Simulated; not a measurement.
Runs of the program on CsH. Symmetry: Fm-3m, No. 225, cubic system. The conventional cell has a = 6.376 Å, b = 6.376 Å, c = 6.376 Å, α = 90.00°, β = 90.00°, γ = 90.00°. Around Cs (site symmetry m-3m) lie 6 H at 3.19 Å. H (site symmetry m-3m) is surrounded by 6 Cs at 3.19 Å.

```csv
cell,gap on the mesh (eV),pressure (GPa)
relaxed to 20 GPa,(a),20.0
relaxed to 5 GPa,1.83,5.0
relaxed to 10 GPa,(b),10.0
relaxed to 30 GPa,0.22,30.0
relaxed,2.34,0.0
```

Alike in all rows: task relaxation of cell and atoms; level PBEsol; potentials or basis all-electron LAPW, scalar-relativistic; no spin polarisation; k mesh 7 × 7 × 7; smearing fermi-dirac 0.05 eV; basis error allowed 0.001 eV/atom.

Problem. Fill in the values left out.

Solution. (a) 0.76; (b) 1.51.

Caveats: spin-orbit coupling is left out, which moves the levels of the heavy elements; an odd mesh through Γ misses points on the zone boundary, where band edges often lie.

A k mesh can miss the band edges, and the runs leave out spin-orbit coupling on Cs.

The runs don't all hold the same shells in valence.

Cost: 5 timed runs behind this (PBEsol cell relaxation; inputs of 2 atoms) took 5 to 15 s of wall time each (median 8.8 s), on one thread of Arm Neoverse V2. The hosts were shared, and the program was a development build.
